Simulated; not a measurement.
# Ti3AlC: the cost of one run

Program: an electronic-structure code. These are calculated values, not measurements.

1 further run of the same task is left out (set aside as unsound or not needed).

**1. The starting structure**

The structure is cubic, space group Pm-3m (No. 221). The conventional cell has a = 4.179 Å, b = 4.179 Å, c = 4.179 Å, α = 90.00°, β = 90.00°, γ = 90.00°. Around Ti (site symmetry 4/mmm) lie 2 C at 2.09 Å. Al (site symmetry m-3m) is surrounded by 12 Ti at 2.95 Å. C (site symmetry m-3m) has 6 Ti at 2.09 Å as nearest neighbours.

As a file:

```
Ti Al C
1.0
     4.17888    0.00000    0.00000
     0.00000    4.17888    0.00000
     0.00000    0.00000    4.17888
Ti Al C
3 1 1
Direct
  0.50000 0.50000 0.00000
  0.50000 0.00000 0.50000
  0.00000 0.50000 0.50000
  0.00000 0.00000 0.00000
  0.50000 0.50000 0.50000
```

It goes back to an entry of the Materials Project, which need not be the stable form.


**2. Relaxing with PBEsol**

input.yaml

```yaml
crystal:
  lattice:
    - [4.1788797097, 0.0, 0.0]
    - [0.0, 4.1788797097, 0.0]
    - [0.0, 0.0, 4.1788797097]
  atoms:
    - { symbol: Ti, position: [0.5, 0.5, 0.0] }
    - { symbol: Ti, position: [0.5, 0.0, 0.5] }
    - { symbol: Ti, position: [0.0, 0.5, 0.5] }
    - { symbol: Al, position: [0.0, 0.0, 0.0] }
    - { symbol: C, position: [0.5, 0.5, 0.5] }
basis:
  ecutwfc: 420
kpoints:
  mp_grid: { grid: [8, 8, 8] }
hamiltonian:
  xc: pbesol
scf:
  occupations: { method: gaussian, width: 0.1 }
output:
  forces: true
  stress: true
  eigenvalues: true
relax:
  adjacent_minimum: "off"
  f_tol: 0.005
  max_steps: 50
  cell: { stress_tol: 0.05 }
```

The run is started by

```bash
> dft run input.yaml --threads 1 --pin off --max-ram 2560MiB --backend cpu --events-out ev --progress --plain --runs-dir out
```

What time and memory should one allow on 1 thread of Intel Xeon 6975P-C (Granite Rapids), shared host?

About 13 s, with a peak of 0.42 GiB.
